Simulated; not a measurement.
# NaCl (Pm-3m): notebook

The runs below take NaCl through relaxation of cell and atoms, with PBEsol.

All numbers are computed with an electronic-structure code; they aren't measurements. Logs are shortened: lines on timing, memory, paths and dates and some standing lists are left out, and cuts for length are marked.

### Step 1. Starting point

The structure is cubic, space group Pm-3m (No. 221). The conventional cell has a = 3.502 Å, b = 3.502 Å, c = 3.502 Å, α = 90.00°, β = 90.00°, γ = 90.00°. Around Cl (site symmetry m-3m) lie 8 Na at 3.03 Å. Around Na (site symmetry m-3m) lie 8 Cl at 3.03 Å.

Measurements of this composition are mostly on another form, of space group No. 225.

### Step 2. Relaxation of cell and atoms, PBEsol

Input file input.yaml:

```yaml
crystal:
  lattice:
    - [3.50219, 0.0, 0.0]
    - [0.0, 3.50219, 0.0]
    - [0.0, 0.0, 3.50219]
  atoms:
    - { symbol: Cl, position: [0.5, 0.5, 0.5] }
    - { symbol: Na, position: [0.0, 0.0, 0.0] }
kpoints:
  mp_grid: { grid: [8, 8, 8] }
scf:
  occupations: { method: fermi_dirac, width: 0.05 }
hamiltonian:
  xc: pbesol
  pseudopotentials: { kind: all_electron, lapw: { basis_error: 0.001 } }
output:
  forces: true
  stress: true
relax:
  f_tol: 0.02
  max_steps: 60
  cell: {}
```

Potentials or basis: all-electron LAPW, scalar-relativistic.

Started as:

```bash
$ dft run input.yaml --threads 1 --pin off --max-ram 3072MiB --backend cpu --events-out ev --progress --plain --runs-dir out
```

Standard output:

```text
Warning: RAYON_NUM_THREADS=1 ignored (pool sized by the plan → 1); use --threads N
The last accepted step is kept in <dir> (removed where the run ends without a failure and the disk answers)
LAPW: plane waves up to 6.281 Å⁻¹, error target 1.0e-3 eV per atom; small_component_spin mean_spin; Na in spheres of 1.452 Å, 9 of its electrons in bands, Dirac shells []; Cl in spheres of 1.490 Å, 15 of its electrons in bands, Dirac shells [] (how accurate: hamiltonian.pseudopotentials.lapw.basis_error, Limitations)
Engine: dft, aarch64-unknown-linux-gnu
Pseudopotentials: kind: all_electron
Pseudopotential: Cl, LAPW, valence charge 15, lapw/all_electron/scalar/gaussian/Cl, Koelling and Harmon's equation, gaussian nucleus
Pseudopotential: Na, LAPW, valence charge 9, lapw/all_electron/scalar/gaussian/Na, Koelling and Harmon's equation, gaussian nucleus
Functional definition: PBEsol
  exchange = pbesol_x
  correlation = pbesol_c
Crystal: 2 atoms, lattice volume = 42.956 Å³
Basis set: ecut = 150.3064439070619 eV, 179 PW (Γ), exchange–correlation at level 2
Bands: 16, of which v1, the nominal top of the filled ones, is band 12 counted from 1 (11 counted from 0)
Symmetry: 48 space group operations
Space group: Pm-3m (ITA 221), of the structure as read, at distance tolerance 3.5e-5 Å
k-points: 35 of 512
Non-local potential: Cl, projectors of the file, none
Non-local potential: Na, projectors of the file, none
Initial density: superposition of atomic densities (chi_scale 0.1, normalization cell, long waves kept (reshape's long-wave potential 0.00 eV rms))
Initial wavefunctions: plane waves of lowest kinetic energy (no species holds an atomic orbital)
Functional: x = pbesol(κ = 0.804, μ = 0.12345679012345678), c = pbesol(β = 0.046)
iter 1 solved again at ethr=1.50e-3 eV; its pass at ethr=1.00e-1 eV (dr2=3.60e-1 eV) is discarded
SCF iter   1: F=—  HF=-16952.435280 eV  |F-HF|=—  |Δ(HF+E_count)|=         —  Δρ=1.93e-2  dr2=3.60e-1  ethr=1.50e-3  ⟨swp⟩=2.0  Hψ=3590  notcnv=0
preconditioner: auto → none  [insulator: Δε(μ)=4.597 eV  Ē_g=20.585 eV  σ=0.050 eV  W_gap=1.00  n_scr=6 (ndim 8)  ℏωp=21.2 eV  f_vac=0.000  D(μ)=0.00/eV (n_scr^D=0)  ε∞_Penn≈2.1]
iter 2 solved again at ethr=8.63e-5 eV; its pass at ethr=1.50e-3 eV (dr2=2.07e-2 eV) is discarded
SCF iter   2: F=—  HF=-16952.225725 eV  |F-HF|=—  |Δ(HF+E_count)|=   2.10e-1  Δρ=4.62e-3  dr2=2.07e-2  ethr=8.63e-5  ⟨swp⟩=2.0  Hψ=2950  notcnv=0
SCF iter   3: F=—  HF=-16952.220884 eV  |F-HF|=—  |Δ(HF+E_count)|=         —  Δρ=2.58e-3  dr2=6.56e-3  ethr=8.63e-5  ⟨swp⟩=2.0  Hψ=1735  notcnv=0
the basis was enlarged: its passes take 58.2 KiB over the memory plan, 1 of 1 planned eigensolver slots
SCF iter   4: F=—  HF=-16952.221525 eV  |F-HF|=—  |Δ(HF+E_count)|=   6.40e-4  Δρ=1.46e-4  dr2=1.18e-5  ethr=2.73e-5  ⟨swp⟩=2.0  Hψ=1733  notcnv=0
SCF iter   5: F=—  HF=-16952.221556 eV  |F-HF|=—  |Δ(HF+E_count)|=   3.18e-5  Δρ=2.34e-5  dr2=1.94e-7  ethr=4.93e-8  ⟨swp⟩=3.0  Hψ=1719  notcnv=0
SCF iter   6: F=-16952.221557 eV  HF=-16952.221557 eV  |F-HF|=1.03e-7  |Δ(HF+E_count)|=   3.73e-7  Δρ=8.86e-6  dr2=3.18e-8  ethr=8.09e-10  ⟨swp⟩=3.0  Hψ=1720  notcnv=0
SCF 1 converged in 6 iterations: F = -16952.221557 eV  dr2 = 3.18e-8
relax step   1: F+E_penalty+E_count = -16952.22155677 eV  Δ(F+E_penalty+E_count) = +0.000e0 eV  max|allowed force component| = 3.551e-31 eV/Å  Δτ_max = 0.0000 Å  P = -1.219 GPa  Ω = 42.956 Å³  (6 SCF iters, accepted)
Crystal: 2 atoms, lattice volume = 41.809 Å³
Basis set: ecut = 153.0408449287037 eV, 179 PW (Γ), exchange–correlation at level 2
Initial density: handed on by an earlier stage of this run
Initial wavefunctions: those handed on with the density
iter 1 solved again at ethr=4.74e-7 eV; its pass at ethr=1.00e-1 eV (dr2=1.14e-4 eV) is discarded
SCF iter   1: F=—  HF=-16952.228081 eV  |F-HF|=—  |Δ(HF+E_count)|=         —  Δρ=3.69e-4  dr2=1.23e-4  ethr=4.74e-7  ⟨swp⟩=4.7  Hψ=3076  notcnv=0
preconditioner: auto → none  [insulator: Δε(μ)=3.912 eV  Ē_g=20.966 eV  σ=0.050 eV  W_gap=1.00  n_scr=6 (ndim 8)  ℏωp=21.5 eV  f_vac=0.077  D(μ)=0.00/eV (n_scr^D=0)  ε∞_Penn≈2.1]
iter 2 solved again at ethr=2.08e-8 eV; its pass at ethr=4.74e-7 eV (dr2=4.99e-6 eV) is discarded
SCF iter   2: F=—  HF=-16952.227992 eV  |F-HF|=—  |Δ(HF+E_count)|=   8.93e-5  Δρ=7.18e-5  dr2=4.99e-6  ethr=2.08e-8  ⟨swp⟩=2.0  Hψ=2708  notcnv=0
SCF iter   3: F=—  HF=-16952.227988 eV  |F-HF|=—  |Δ(HF+E_count)|=   4.02e-6  Δρ=4.23e-5  dr2=1.78e-6  ethr=2.08e-8  ⟨swp⟩=2.0  Hψ=1588  notcnv=0
SCF iter   4: F=-16952.227987 eV  HF=-16952.227987 eV  |F-HF|=2.16e-9  |Δ(HF+E_count)|=   2.00e-7  Δρ=2.11e-6  dr2=3.55e-9  ethr=7.43e-9  ⟨swp⟩=2.0  Hψ=1588  notcnv=0
SCF 2 converged in 4 iterations: F = -16952.227987 eV  dr2 = 3.55e-9
relax step   2: F+E_penalty+E_count = -16952.22798731 eV  Δ(F+E_penalty+E_count) = -6.431e-3 eV  max|allowed force component| = 8.258e-31 eV/Å  Δτ_max = 0.0000 Å  P = -0.561 GPa  Ω = 41.809 Å³  (4 SCF iters, accepted)
Crystal: 2 atoms, lattice volume = 40.880 Å³
Basis set: ecut = 155.35120131025826 eV, 179 PW (Γ), exchange–correlation at level 2
iter 1 solved again at ethr=2.94e-7 eV; its pass at ethr=1.00e-1 eV (dr2=7.06e-5 eV) is discarded
SCF iter   1: F=—  HF=-16952.229548 eV  |F-HF|=—  |Δ(HF+E_count)|=         —  Δρ=2.96e-4  dr2=7.68e-5  ethr=2.94e-7  ⟨swp⟩=4.7  Hψ=3082  notcnv=0
preconditioner: auto → none  [insulator: Δε(μ)=3.991 eV  Ē_g=21.045 eV  σ=0.050 eV  W_gap=1.00  n_scr=6 (ndim 8)  ℏωp=21.7 eV  f_vac=0.077  D(μ)=0.00/eV (n_scr^D=0)  ε∞_Penn≈2.1]
iter 2 solved again at ethr=1.43e-8 eV; its pass at ethr=2.94e-7 eV (dr2=3.43e-6 eV) is discarded
SCF iter   2: F=—  HF=-16952.229497 eV  |F-HF|=—  |Δ(HF+E_count)|=   5.16e-5  Δρ=6.04e-5  dr2=3.43e-6  ethr=1.43e-8  ⟨swp⟩=2.0  Hψ=2700  notcnv=0
SCF iter   3: F=—  HF=-16952.229494 eV  |F-HF|=—  |Δ(HF+E_count)|=   2.56e-6  Δρ=3.46e-5  dr2=1.15e-6  ethr=1.43e-8  ⟨swp⟩=2.0  Hψ=1580  notcnv=0
SCF iter   4: F=-16952.229494 eV  HF=-16952.229494 eV  |F-HF|=2.14e-9  |Δ(HF+E_count)|=   9.58e-9  Δρ=1.83e-6  dr2=2.59e-9  ethr=4.81e-9  ⟨swp⟩=2.0  Hψ=1580  notcnv=0
SCF 3 converged in 4 iterations: F = -16952.229494 eV  dr2 = 2.59e-9
relax step   3: F+E_penalty+E_count = -16952.22949399 eV  Δ(F+E_penalty+E_count) = -1.507e-3 eV  max|allowed force component| = 4.776e-31 eV/Å  Δτ_max = 0.0000 Å  P = +0.055 GPa  Ω = 40.880 Å³  (4 SCF iters, accepted)
Crystal: 2 atoms, lattice volume = 40.962 Å³
Basis set: ecut = 155.14480600409829 eV, 179 PW (Γ), exchange–correlation at level 2
iter 1 solved again at ethr=1.88e-9 eV; its pass at ethr=1.00e-1 eV (dr2=4.50e-7 eV) is discarded
SCF iter   1: F=—  HF=-16952.229509 eV  |F-HF|=—  |Δ(HF+E_count)|=         —  Δρ=2.41e-5  dr2=4.96e-7  ethr=1.88e-9  ⟨swp⟩=5.3  Hψ=3101  notcnv=0
preconditioner: auto → none  [insulator: Δε(μ)=3.996 eV  Ē_g=21.034 eV  σ=0.050 eV  W_gap=1.00  n_scr=6 (ndim 8)  ℏωp=21.7 eV  f_vac=0.077  D(μ)=0.00/eV (n_scr^D=0)  ε∞_Penn≈2.1]
iter 2 solved again at ethr=6.75e-11 eV; its pass at ethr=1.88e-9 eV (dr2=1.62e-8 eV) is discarded
SCF iter   2: F=-16952.229507 eV  HF=-16952.229507 eV  |F-HF|=2.24e-8  |Δ(HF+E_count)|=   1.80e-6  Δρ=4.13e-6  dr2=1.61e-8  ethr=6.75e-11  ⟨swp⟩=2.0  Hψ=2700  notcnv=0
SCF 4 converged in 2 iterations: F = -16952.229507 eV  dr2 = 1.61e-8
relax step   4: F+E_penalty+E_count = -16952.22950730 eV  Δ(F+E_penalty+E_count) = -1.331e-5 eV  max|allowed force component| = 1.422e-30 eV/Å  Δτ_max = 0.0000 Å  P = -0.002 GPa  Ω = 40.962 Å³  (2 SCF iters, accepted)
iter 1 solved again at ethr=6.81e-11 eV; its pass at ethr=1.00e-1 eV (dr2=1.63e-8 eV) is discarded
SCF iter   1: F=—  HF=-16952.229509 eV  |F-HF|=—  |Δ(HF+E_count)|=         —  Δρ=4.14e-6  dr2=1.63e-8  ethr=6.81e-11  ⟨swp⟩=4.0  Hψ=2993  notcnv=0
preconditioner: auto → none  [insulator: Δε(μ)=3.995 eV  Ē_g=21.034 eV  σ=0.050 eV  W_gap=1.00  n_scr=6 (ndim 8)  ℏωp=21.7 eV  f_vac=0.077  D(μ)=0.00/eV (n_scr^D=0)  ε∞_Penn≈2.1]
SCF iter   2: F=-16952.229508 eV  HF=-16952.229508 eV  |F-HF|=1.03e-9  |Δ(HF+E_count)|=   1.40e-6  Δρ=2.49e-6  dr2=5.95e-9  ethr=6.79e-11  ⟨swp⟩=3.0  Hψ=1696  notcnv=0
SCF 5 converged in 2 iterations: F = -16952.229508 eV  dr2 = 5.95e-9
relax step   5: F+E_penalty+E_count = -16952.22950802 eV  Δ(F+E_penalty+E_count) = -7.142e-7 eV  max|allowed force component| = 1.391e-30 eV/Å  Δτ_max = 0.0000 Å  P = -0.002 GPa  Ω = 40.962 Å³  stress off target by 2.20e-3 GPa  SCF on the basis re-selected at this cell (its energy is not comparable with the rows above)  (2 SCF iters)
basis re-selected at this cell: Δ(F+E_penalty+E_count) = -7.142e-7 eV, ΔP = +0.000 GPa vs the last step (what re-selecting the basis moved, after the strain that the cell walked since its last selection, with what the two solves' SCF thresholds leave and, on support functions, any second-order correction that the steps lacked; it is no measure of the basis error at this ecutwfc). This SCF's stress stands 2.20e-3 GPa from its target on what of the cell is left free (relax.cell.stress_tol is 5.00e-2 GPa) and its largest allowed force component is 1.39e-30 eV/Å (relax.f_tol is 2.00e-2 eV/Å): within both
SCF converged after 2 iterations
Free energy (F): -16952.229508 eV
Harris-Foulkes:  -16952.229508 eV  (|F-HF|=1.03e-9)
Internal energy: -16952.229508 eV  (E = F + TS)
E sigma→0 (E₀):  -16952.229508 eV
Fermi energy:    4.990098 eV
--- Per-component energies (eV) ---
  E_band       = -1779.601394
  E_kinetic    = 17016.043243
  E_xc         = -1129.614551
  E_electrostatic = -32838.658200  (all electrons and nuclei)
  E_smearing   = -0.000000  (= −TS)
  E_closure    = 0.000000  (closes the sum)
  E_atoms      = -16945.526520  (free atoms, spherical and without spin; not in F)
  Σ components = -16952.229508   (vs F -16952.229508, Δ=0.00e0)
  Basis errors (estimates in eV, not in F): energy 3.7e-4 per atom: plane waves 3.3e-4 (1.8e-4 summed), levels above the bands 5.8e-75, relativity 5.0e-9, radial functions 4.1e-5, core shells 1.6e-15; eigenvalues (radial functions only) 9.7e-5; not estimated: angular momenta, meshes, grids; target (lapw.basis_error) 1.0e-3; muffin-tin radii Na 1.429 Å, Cl 1.467 Å
--- Forces (eV/Å), atoms counted from 1 ---
  atom   1  Cl    -0.00000000     0.00000000     0.00000000
  atom   2  Na     0.00000000     0.00000000    -0.00000000
  max |Σ_I F_I| component: 2.74e-30 eV/Å
--- Stress (GPa, compression-positive) ---
       -0.002197      -0.000000      -0.000000
       -0.000000      -0.002197       0.000000
       -0.000000       0.000000      -0.002197
  P = ⅓ Tr σ = -0.0022 GPa (-0.022 kbar)
--- Relaxed structure (4 steps of the walk, 4 accepted, 1 SCFs on fresh bases) ---
  F+E_penalty+E_count = -16952.22950802 eV   max|allowed force component| = 1.391e-30 eV/Å   (the final SCF, on the basis selected at the relaxed cell)
  cell:  # Å, volume = 40.9619 Å³
    - [3.447147630467676, -6.018531076210113e-35, -3.209883240645393e-34]
    - [-1.8858064038791686e-34, 3.447147630467676, -3.209883240645393e-35]
    - [-3.209883240645393e-34, -3.209883240645393e-35, 3.447147630467676]
  atoms:
    - { symbol: Cl, position: [0.49999999999999994, 0.49999999999999994, 0.49999999999999994] }
    - { symbol: Na, position: [2.864175023730864e-37, 5.926265820939449e-48, -1.43208751195921e-37] }
```

It took 15 s on 1 thread of Arm Neoverse N1, shared host; peak memory 0.24 GiB.

Results:

- Free energy: -16952.2295 eV
- Relaxed volume: 20.48 Å³/atom
- Relaxed cell: a = 3.447 Å, b = 3.447 Å, c = 3.447 Å, α = 90.00°, β = 90.00°, γ = 90.00°
- Space group after relaxing (to 0.05 Å): Pm-3m (No. 221)
- Energy gained by relaxing: 4.0 meV/atom
- Ionic steps: 5
- Pressure after relaxing: 0.0 GPa
- Band gap on the k mesh: 4.00 eV

Step by step:
```csv
step,energy change (eV),largest force (eV/Å),volume (Å³)
1,0.0000,0.0000,42.96
2,-0.0064,0.0000,41.81
3,-0.0079,0.0000,40.88
4,-0.0079,0.0000,40.96
5,-0.0080,0.0000,40.96
```

Final structure:
```yaml
crystal:
  lattice:
    - [3.44715, 0.00000, 0.00000]
    - [0.00000, 3.44715, 0.00000]
    - [0.00000, 0.00000, 3.44715]
  atoms:
    - { symbol: Cl, position: [0.50000, 0.50000, 0.50000] }
    - { symbol: Na, position: [0.00000, 0.00000, 0.00000] }
```

A k mesh can miss the band edges. As with any semilocal functional, this PBEsol gap is likely too small.

### Step 3. Relaxation of cell and atoms, PBEsol, target pressure 5 GPa, at which the enthalpy is minimised

Changes to input.yaml since step 2:

```diff
@@ -21,2 +21,2 @@
   max_steps: 60
-  cell: {}
+  cell: { p_target: 5 }
```

Potentials or basis: all-electron LAPW, scalar-relativistic.

Started as:

```bash
$ dft run input.yaml --threads 1 --pin off --max-ram 3072MiB --backend cpu --events-out ev --progress --plain --runs-dir out
```

Standard output:

```text
Warning: RAYON_NUM_THREADS=1 ignored (pool sized by the plan → 1); use --threads N
The last accepted step is kept in <dir> (removed where the run ends without a failure and the disk answers)
LAPW: plane waves up to 6.281 Å⁻¹, error target 1.0e-3 eV per atom; small_component_spin mean_spin; Na in spheres of 1.452 Å, 9 of its electrons in bands, Dirac shells []; Cl in spheres of 1.490 Å, 15 of its electrons in bands, Dirac shells [] (how accurate: hamiltonian.pseudopotentials.lapw.basis_error, Limitations)
Engine: dft, aarch64-unknown-linux-gnu
Pseudopotentials: kind: all_electron
Pseudopotential: Cl, LAPW, valence charge 15, lapw/all_electron/scalar/gaussian/Cl, Koelling and Harmon's equation, gaussian nucleus
Pseudopotential: Na, LAPW, valence charge 9, lapw/all_electron/scalar/gaussian/Na, Koelling and Harmon's equation, gaussian nucleus
Functional definition: PBEsol
  exchange = pbesol_x
  correlation = pbesol_c
Crystal: 2 atoms, lattice volume = 42.956 Å³
Basis set: ecut = 150.3064439070619 eV, 179 PW (Γ), exchange–correlation at level 2
Bands: 16, of which v1, the nominal top of the filled ones, is band 12 counted from 1 (11 counted from 0)
[... 70 lines left out ...]
  E_kinetic    = 17019.225260
  E_xc         = -1130.489357
  E_electrostatic = -32840.897767  (all electrons and nuclei)
  E_smearing   = -0.000000  (= −TS)
  E_closure    = 0.000000  (closes the sum)
  E_atoms      = -16945.526520  (free atoms, spherical and without spin; not in F)
  Σ components = -16952.161865   (vs F -16952.161865, Δ=0.00e0)
  Basis errors (estimates in eV, not in F): energy 4.0e-4 per atom: plane waves 3.6e-4 (2.0e-4 summed), levels above the bands 9.5e-76, relativity 6.7e-9, radial functions 4.0e-5, core shells 6.3e-15; eigenvalues (radial functions only) 8.9e-5; not estimated: angular momenta, meshes, grids; target (lapw.basis_error) 1.0e-3; muffin-tin radii Na 1.369 Å, Cl 1.406 Å
--- Forces (eV/Å), atoms counted from 1 ---
  atom   1  Cl     0.00000000    -0.00000000     0.00000000
  atom   2  Na    -0.00000000     0.00000000    -0.00000000
  max |Σ_I F_I| component: 2.92e-31 eV/Å
--- Stress (GPa, compression-positive) ---
        4.966060      -0.000000      -0.000000
       -0.000000       4.966060       0.000000
       -0.000000       0.000000       4.966060
  P = ⅓ Tr σ = 4.9661 GPa (49.661 kbar)
--- Relaxed structure (4 steps of the walk, 4 accepted, 1 SCFs on fresh bases) ---
  F+E_penalty+E_count = -16952.16186485 eV   max|allowed force component| = 1.500e-31 eV/Å   (the final SCF, on the basis selected at the relaxed cell)
  cell:  # Å, volume = 36.0282 Å³
    - [3.3027894936791116, -3.7716128077583367e-34, -8.345696425678021e-34]
    - [8.024708101613486e-36, 3.3027894936791116, 0.0]
    - [-1.2839532962581571e-33, 0.0, 3.3027894936791116]
  atoms:
    - { symbol: Cl, position: [0.5, 0.5, 0.5] }
    - { symbol: Na, position: [9.442951033365055e-49, 6.5123800230103825e-49, -1.1456700095674658e-36] }
```

Run time: 17 s. Hardware: 1 thread of Arm Neoverse N1, shared host; peak memory 0.24 GiB.

Results:

```yaml
Free_energy: -16952.1619 eV
Relaxed_volume: 18.01 Å³/atom
Relaxed_cell: a = 3.303 Å, b = 3.303 Å, c = 3.303 Å, α = 90.00°, β = 90.00°, γ = 90.00°
Space_group_after_relaxing_to_0.05_Å: Pm-3m (No. 221)
Energy_change_on_relaxing_the_enthalpy_is_what_falls: +29.8 meV/atom
Ionic_steps: 5
Pressure_after_relaxing: 5.0 GPa
Band_gap_on_the_k_mesh: 4.48 eV
```

Step by step:
```csv
step,energy change (eV),largest force (eV/Å),volume (Å³)
1,0.0000,0.0000,42.96
2,0.0265,0.0000,37.32
3,0.0742,0.0000,35.59
4,0.0597,0.0000,36.03
5,0.0597,0.0000,36.03
```

Final structure:
```xyz
2
Lattice="3.3028 0.0000 0.0000 0.0000 3.3028 0.0000 0.0000 0.0000 3.3028" Properties=species:S:1:pos:R:3 pbc="T T T"
Cl    1.6514    1.6514    1.6514
Na    0.0000    0.0000    0.0000
```

Caveat: the volume moved by over 15 %. A k mesh can miss the band edges.
